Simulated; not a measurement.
The calculation used an electronic-structure code, DFT PBE, scalar-relativistic, plane waves, PAW.

Plane waves to 420 eV, a k mesh through Γ of 12×12×12 on the computed 2-atom cell and Gaussian smearing (0.10 eV); no spin polarisation.

Structure with the computed forces (eV/Å) in the last three columns:

```xyz
2
Lattice="3.1920 0.0000 0.0000 0.0000 3.1920 0.0000 0.0000 0.0000 3.1920" Properties=species:S:1:pos:R:3:forces:R:3 pbc="T T T" pressure_GPa=-2.05
Ti    1.6263    1.6237    1.5775   -0.0730   -0.0670    0.0450
Pt    0.0000    0.0000    0.0000    0.0730    0.0670   -0.0450
```

Stress tensor (GPa, compression positive):

```
-2.05  0.03 -0.02
 0.03 -2.05 -0.02
-0.02 -0.02 -2.05
```

Spin–orbit coupling is left out, which can shift energies with elements as heavy as these.

Cost: the PBE single point behind this (2 atoms in its input) took 88 s of wall time on one thread (processor not recorded). The program was a development build.
